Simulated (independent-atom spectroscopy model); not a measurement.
# Simulated characterisation of NaNbO₂

Density 5.577 g/cm³ (from a cell in the Crystallography Open Database); formula mass 148 g/mol; mass fractions Na 15.5 %, Nb 62.8 %, O 21.6 %.

**Neutron scattering length density.** Computed from tabulated neutron scattering lengths and cross sections; absorption goes as the wavelength, and magnetic scattering is left out.

Wavelength 1.798 Å.

```
Scattering length density                                : 5.06 × 10⁻⁶ Å⁻²
Critical q                                               : 0.0160 Å⁻¹
Absorption coefficient                                   : 0.0382 cm⁻¹
Incoherent coefficient                                   : 0.0368 cm⁻¹
N × coherent cross section (no crystal structure)        : 0.372 cm⁻¹
1/e length, absorption and incoherent                    : 133 mm
X-ray scattering length density at Cu Kα (rₑNΣf₁, Henke) : 43.6 × 10⁻⁶ Å⁻²
```

**Ion backscattering.** Calculated for a thin film: kinematic factor at the mean atomic weight, Rutherford cross section in the laboratory frame with L'Ecuyer screening, area = atoms × cross section. Energy loss, isotope splitting and nuclear resonances are left out, resolution is ideal, and atoms about as light as the ion give no peak.

Conditions: 2 MeV ⁷Li ions, scattering angle 150°.

```tsv
energy (keV)	assignment	relative intensity	kinematic factor	cross section (b/sr)
343	O	5.3	0.1716	0.147
615	Na	6.2	0.3077	0.341
1508	Nb	100.0	0.7540	5.51
```
